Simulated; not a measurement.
**AlN: what the functional changes**

Aim: hold the geometry of AlN and change the functional (LDA, PBEsol, r²SCAN), with LAPW and PAW, to see how pressure and electronic structure move. Some runs scale the volume too.

Method: DFT, scalar-relativistic, functionals as named in each step.

### Step 1. The starting structure

The structure is cubic, space group Fm-3m (No. 225). The conventional cell has a = 3.956 Å, b = 3.956 Å, c = 3.956 Å, α = 90.00°, β = 90.00°, γ = 90.00°. Al (site symmetry m-3m) has 6 N at 1.98 Å as nearest neighbours. Around N (site symmetry m-3m) lie 6 Al at 1.98 Å.

As a file:

```cif
data_structure
_symmetry_space_group_name_H-M 'P 1'
_symmetry_Int_Tables_number 1
_cell_length_a 2.7973
_cell_length_b 2.7973
_cell_length_c 2.7973
_cell_angle_alpha 60.000
_cell_angle_beta 60.000
_cell_angle_gamma 60.000
_cell_volume 15.48
loop_
_atom_site_label
_atom_site_type_symbol
_atom_site_fract_x
_atom_site_fract_y
_atom_site_fract_z
_atom_site_occupancy
Al1 Al 0.00000 0.00000 0.00000 1
N1 N 0.50000 0.50000 0.50000 1
```

Atoms are numbered in the order of the input: Al1, N2.

### Step 2. LDA, LAPW

Contents of input.yaml:

```yaml
crystal:
  lattice:
    - [0.0, 1.978, 1.978]
    - [1.978, 0.0, 1.978]
    - [1.978, 1.978, 0.0]
  atoms:
    - { symbol: Al, position: [0.0, 0.0, 0.0] }
    - { symbol: "N", position: [0.5, 0.5, 0.5] }
kpoints:
  mp_grid: { grid: [12, 12, 12] }
  band_path:
    path:
      - [0.0, 0.0, 0.0]
      - [0.5, 0.0, 0.5]
      - [0.625, 0.25, 0.625]
      - [0.375, 0.375, 0.75]
      - [0.0, 0.0, 0.0]
      - [0.5, 0.5, 0.5]
      - [0.5, 0.25, 0.75]
      - [0.5, 0.0, 0.5]
    npoints: 5
scf:
  occupations: { method: fermi_dirac, width: 0.01 }
hamiltonian:
  xc: lda
  pseudopotentials: { kind: all_electron, lapw: { basis_error: 0.0005 } }
output:
  forces: true
  stress: true
  eigenvalues: true
```

The log of the run, shortened:

```text
LAPW: plane waves up to 9.890 Å⁻¹, error target 5.0e-4 eV per atom; small_component_spin mean_spin; N in spheres of 0.953 Å, 7 of its electrons in bands, Dirac shells []; Al in spheres of 1.025 Å, 11 of its electrons in bands, Dirac shells []
[...]
Pseudopotentials: kind: all_electron
Pseudopotential: Al, LAPW, valence charge 11, Koelling and Harmon's equation, gaussian nucleus
Pseudopotential: N, LAPW, valence charge 7, Koelling and Harmon's equation, gaussian nucleus
Functional definition: SPW92
[...]
Crystal: 2 atoms, lattice volume = 15.478 Å³
Basis set: ecut = 372.69657865188356 eV, 259 PW (Γ), exchange–correlation at level 2
Bands: 13, of which v1, the nominal top of the filled ones, is band 9 counted from 1 (8 counted from 0)
Symmetry: 48 space group operations
Space group: Fm-3m (ITA 225), of the structure as read, at distance tolerance 2.5e-5 Å
k-points: 72 of 1728
[...]
SCF iter   1: F=—  HF=-8067.833763 eV  |F-HF|=—  |Δ(HF+E_count)|=         —  Δρ=1.50e-1  dr2=3.43e0  ethr=1.90e-2  ⟨swp⟩=2.0  Hψ=6711  notcnv=0
[...]
the basis was enlarged: its passes take 27.6 KiB over the memory plan, 1 of 1 planned eigensolver slots
[...]
SCF iter   7: F=-8065.905698 eV  HF=-8065.905698 eV  |F-HF|=9.09e-12  |Δ(HF+E_count)|=   4.36e-8  Δρ=1.41e-6  dr2=1.18e-10  ethr=2.86e-10  ⟨swp⟩=2.0  Hψ=2523  notcnv=0
[...]
NSCF: frozen V_eff on 36 k-points
SCF converged after 7 iterations
Free energy (F): -8065.905698 eV
[...]
E sigma→0 (E₀):  -8065.905698 eV
Fermi energy:    16.506079 eV
[...]
--- Forces (eV/Å), atoms counted from 1 ---
  atom   1  Al     0.00000000    -0.00000000     0.00000000
  atom   2  N      0.00000000    -0.00000000     0.00000000
[...]
--- Stress (GPa, compression-positive) ---
       12.452186       0.000000       0.000000
        0.000000      12.452186      -0.000000
        0.000000      -0.000000      12.452186
  P = ⅓ Tr σ = 12.4522 GPa (124.522 kbar)
--- Band table (eV; the first three rows and the last of 72) ---
  k-point 0: bands = ["-356.9049", "-86.8966", "-49.0885", "-49.0885", "-49.0885", "-4.0549", "13.9629", "13.9629", "13.9629", "20.6989", "26.1992", "26.1992", "26.1992"]
[...]
```

It took 9.6 s on 1 thread, shared host.

This run gives: pressure 12.45 GPa; gap 5.09 eV, indirect from Γ to X.

### Step 3. LDA, PAW

Changes to input.yaml since step 2:

```diff
@@ -25,3 +25,3 @@
   xc: lda
-  pseudopotentials: { kind: all_electron, lapw: { basis_error: 0.0005 } }
+  pseudopotentials: { kind: paw }
 output:
@@ -30 +30,2 @@
   eigenvalues: true
+  efg: { contact_densities: true }
```

The log of the run, shortened:

```text
[...]
Pseudopotentials: kind: paw
Pseudopotential: Al, paw, valence charge 3, recommended cutoff 420 eV (normal)
Pseudopotential: N, paw, valence charge 5, recommended cutoff 420 eV (normal)
[... 1 set-up line as earlier in the session ...]
[...]
Crystal: 2 atoms, lattice volume = 15.478 Å³
Basis set: ecut = 420 eV, 307 PW (Γ)
Bands: 8, of which v1, the nominal top of the filled ones, is band 4 counted from 1 (3 counted from 0)
[... 2 set-up lines as earlier in the session ...]
k-points: 72 of 1728
[...]
SCF iter   1: F=—  HF=-889.644328 eV  |F-HF|=—  |Δ(HF+E_count)|=         —  Δρ=1.07e-2  dr2=1.75e-2  ethr=1.77e-3  ⟨swp⟩=5.1  Hψ=4182  notcnv=0
[...]
SCF iter   6: F=-889.638244 eV  HF=-889.638244 eV  |F-HF|=5.26e-11  |Δ(HF+E_count)|=   1.55e-9  Δρ=1.17e-6  dr2=1.11e-10  ethr=2.50e-11  ⟨swp⟩=2.2  Hψ=1953  notcnv=0
[...]
E sigma→0 (E₀):  -889.638244 eV
Fermi energy:    14.432564 eV
[...]
--- Forces (eV/Å), atoms counted from 1 ---
  atom   1  Al    -0.00000000     0.00000000    -0.00000000
  atom   2  N      0.00000000    -0.00000000    -0.00000000
[...]
--- Stress (GPa, compression-positive) ---
       12.439809       0.000000       0.000000
        0.000000      12.439809      -0.000000
        0.000000      -0.000000      12.439809
  P = ⅓ Tr σ = 12.4398 GPa (124.398 kbar)
--- PAW observables at the nuclei: V_zz in 10²¹ V/m², potentials from the cell's mean, atoms counted from 1 ---
  atom   1  Al V_zz =    +0.000000   η = 0.0000   by run symmetry: forbidden
            electrostatic potential = -1235.756237 V   contact ρ = 9978.889878 e/Å³
  atom   2  N  V_zz =    +0.000000   η = 0.0000   by run symmetry: forbidden
            electrostatic potential = -521.452249 V   contact ρ = 1388.450922 e/Å³
--- Band table (eV; the first three rows and the last of 72) ---
  k-point 0: bands = ["-6.1106", "11.8979", "11.8979", "11.8979", "18.6240", "24.0663", "24.0663", "24.0663"]
[...]
```

Run time: 2.2 s. Hardware: 1 thread, shared host.

Result: pressure 12.44 GPa; gap 5.07 eV, indirect from Γ to X.

### Step 4. LDA, LAPW, volume × 1.04

Contents of input.yaml:

```yaml
crystal:
  lattice:
    - [0.0, 2.0040293008, 2.0040293008]
    - [2.0040293008, 0.0, 2.0040293008]
    - [2.0040293008, 2.0040293008, 0.0]
  atoms:
    - { symbol: Al, position: [0.0, 0.0, 0.0] }
    - { symbol: "N", position: [0.5, 0.5, 0.5] }
kpoints:
  mp_grid: { grid: [12, 12, 12] }
scf:
  occupations: { method: fermi_dirac, width: 0.01 }
hamiltonian:
  xc: lda
  pseudopotentials: { kind: all_electron, lapw: { basis_error: 0.0005 } }
output:
  forces: true
  stress: true
  eigenvalues: true
```

The log of the run, shortened:

```text
LAPW: plane waves up to 9.749 Å⁻¹, error target 5.0e-4 eV per atom; small_component_spin mean_spin; N in spheres of 0.967 Å, 7 of its electrons in bands, Dirac shells []; Al in spheres of 1.037 Å, 11 of its electrons in bands, Dirac shells []
[...]
[... 4 set-up lines as earlier in the session ...]
[...]
Crystal: 2 atoms, lattice volume = 16.097 Å³
Basis set: ecut = 362.1216060662954 eV, 259 PW (Γ), exchange–correlation at level 2
Bands: 13, of which v1, the nominal top of the filled ones, is band 9 counted from 1 (8 counted from 0)
[... 2 set-up lines as earlier in the session ...]
k-points: 72 of 1728
[...]
the basis was enlarged: its passes take 27.6 KiB over the memory plan, 1 of 1 planned eigensolver slots
[...]
SCF iter   7: F=-8065.930283 eV  HF=-8065.930283 eV  |F-HF|=1.84e-10  |Δ(HF+E_count)|=   7.88e-8  Δρ=1.64e-6  dr2=1.71e-10  ethr=2.44e-10  ⟨swp⟩=2.0  Hψ=2523  notcnv=0
[...]
SCF converged after 7 iterations
Free energy (F): -8065.930283 eV
[...]
E sigma→0 (E₀):  -8065.930283 eV
Fermi energy:    15.660183 eV
[...]
--- Forces (eV/Å), atoms counted from 1 ---
  atom   1  Al     0.00000000    -0.00000000     0.00000000
  atom   2  N      0.00000000    -0.00000000     0.00000000
[...]
--- Stress (GPa, compression-positive) ---
        0.653618       0.000000       0.000000
        0.000000       0.653618      -0.000000
        0.000000      -0.000000       0.653618
  P = ⅓ Tr σ = 0.6536 GPa (6.536 kbar)
--- Band table (eV; the first three rows and the last of 72) ---
  k-point 0: bands = ["-357.6673", "-87.6715", "-49.8668", "-49.8668", "-49.8668", "-4.3431", "13.3050", "13.3050", "13.3050", "19.4487", "25.4200", "25.4200", "25.4200"]
[...]
```

Wall time 8.9 s (1 thread, shared host).

Read from it: pressure 0.65 GPa; gap on the k mesh 4.71 eV.

### Step 5. LDA, PAW, volume × 1.04

Changes to input.yaml since step 4:

```diff
@@ -14,3 +14,3 @@
   xc: lda
-  pseudopotentials: { kind: all_electron, lapw: { basis_error: 0.0005 } }
+  pseudopotentials: { kind: paw }
 output:
@@ -19 +19,2 @@
   eigenvalues: true
+  efg: { contact_densities: true }
```

The log of the run, shortened:

```text
[...]
[... 4 set-up lines as earlier in the session ...]
[...]
Crystal: 2 atoms, lattice volume = 16.097 Å³
Basis set: ecut = 420 eV, 331 PW (Γ)
Bands: 8, of which v1, the nominal top of the filled ones, is band 4 counted from 1 (3 counted from 0)
[... 2 set-up lines as earlier in the session ...]
k-points: 72 of 1728
[...]
SCF iter   1: F=—  HF=-889.668364 eV  |F-HF|=—  |Δ(HF+E_count)|=         —  Δρ=9.93e-3  dr2=1.59e-2  ethr=1.77e-3  ⟨swp⟩=5.0  Hψ=4115  notcnv=0
[...]
SCF iter   6: F=-889.662805 eV  HF=-889.662805 eV  |F-HF|=1.21e-11  |Δ(HF+E_count)|=   1.47e-9  Δρ=7.09e-7  dr2=3.49e-11  ethr=5.41e-11  ⟨swp⟩=2.3  Hψ=1967  notcnv=0
[...]
E sigma→0 (E₀):  -889.662805 eV
Fermi energy:    13.678743 eV
[...]
--- Forces (eV/Å), atoms counted from 1 ---
  atom   1  Al    -0.00000000    -0.00000000    -0.00000000
  atom   2  N      0.00000000    -0.00000000     0.00000000
[...]
--- Stress (GPa, compression-positive) ---
        0.607381      -0.000000      -0.000000
        0.000000       0.607381       0.000000
        0.000000      -0.000000       0.607381
  P = ⅓ Tr σ = 0.6074 GPa (6.074 kbar)
--- PAW observables at the nuclei: V_zz in 10²¹ V/m², potentials from the cell's mean, atoms counted from 1 ---
  atom   1  Al V_zz =    +0.000000   η = 0.0000   by run symmetry: forbidden
            electrostatic potential = -1234.828097 V   contact ρ = 9978.870535 e/Å³
  atom   2  N  V_zz =    -0.000000   η = 0.0000   by run symmetry: forbidden
            electrostatic potential = -520.678627 V   contact ρ = 1388.669116 e/Å³
--- Band table (eV; the first three rows and the last of 72) ---
  k-point 0: bands = ["-6.3242", "11.3143", "11.3143", "11.3143", "17.4505", "23.3659", "23.3659", "23.3659"]
[...]
```

It took 2 s on 1 thread, shared host.

Read from it: pressure 0.61 GPa; gap on the k mesh 4.73 eV.

### Step 6. PBEsol, LAPW

Contents of input.yaml:

```yaml
crystal:
  lattice:
    - [0.0, 1.978, 1.978]
    - [1.978, 0.0, 1.978]
    - [1.978, 1.978, 0.0]
  atoms:
    - { symbol: Al, position: [0.0, 0.0, 0.0] }
    - { symbol: "N", position: [0.5, 0.5, 0.5] }
kpoints:
  mp_grid: { grid: [12, 12, 12] }
  band_path:
    path:
      - [0.0, 0.0, 0.0]
      - [0.5, 0.0, 0.5]
      - [0.625, 0.25, 0.625]
      - [0.375, 0.375, 0.75]
      - [0.0, 0.0, 0.0]
      - [0.5, 0.5, 0.5]
      - [0.5, 0.25, 0.75]
      - [0.5, 0.0, 0.5]
    npoints: 5
scf:
  occupations: { method: fermi_dirac, width: 0.01 }
hamiltonian:
  xc: pbesol
  pseudopotentials: { kind: all_electron, lapw: { basis_error: 0.0005 } }
output:
  forces: true
  stress: true
  eigenvalues: true
```

The log of the run, shortened:

```text
LAPW: plane waves up to 9.883 Å⁻¹, error target 5.0e-4 eV per atom; small_component_spin mean_spin; N in spheres of 0.954 Å, 7 of its electrons in bands, Dirac shells []; Al in spheres of 1.024 Å, 11 of its electrons in bands, Dirac shells []
[...]
[... 3 set-up lines as earlier in the session ...]
Functional definition: PBEsol
[...]
Crystal: 2 atoms, lattice volume = 15.478 Å³
Basis set: ecut = 372.16027061175 eV, 259 PW (Γ), exchange–correlation at level 2
Bands: 13, of which v1, the nominal top of the filled ones, is band 9 counted from 1 (8 counted from 0)
[... 2 set-up lines as earlier in the session ...]
k-points: 72 of 1728
[...]
the basis was enlarged: its passes take 177.3 KiB over the memory plan, 1 of 1 planned eigensolver slots
[...]
SCF iter   7: F=-8081.860044 eV  HF=-8081.860044 eV  |F-HF|=5.00e-11  |Δ(HF+E_count)|=   2.95e-8  Δρ=8.72e-7  dr2=6.10e-11  ethr=1.57e-10  ⟨swp⟩=2.5  Hψ=2580  notcnv=0
[...]
NSCF: frozen V_eff on 36 k-points
SCF converged after 7 iterations
Free energy (F): -8081.860044 eV
[...]
E sigma→0 (E₀):  -8081.860044 eV
Fermi energy:    16.681367 eV
[...]
--- Forces (eV/Å), atoms counted from 1 ---
  atom   1  Al     0.00000000    -0.00000000    -0.00000000
  atom   2  N      0.00000000    -0.00000000     0.00000000
[...]
--- Stress (GPa, compression-positive) ---
       19.995596      -0.000000       0.000000
       -0.000000      19.995596      -0.000000
        0.000000      -0.000000      19.995596
  P = ⅓ Tr σ = 19.9956 GPa (199.956 kbar)
--- Band table (eV; the first three rows and the last of 72) ---
  k-point 0: bands = ["-358.5754", "-87.1396", "-48.8109", "-48.8109", "-48.8109", "-3.9930", "14.1667", "14.1667", "14.1667", "20.8009", "26.4058", "26.4058", "26.4058"]
[...]
```

Wall time 10 s (1 thread, shared host).

This run gives: pressure 20.00 GPa; gap 5.03 eV, indirect from Γ to X.

(Continued in part 2 of 2.)
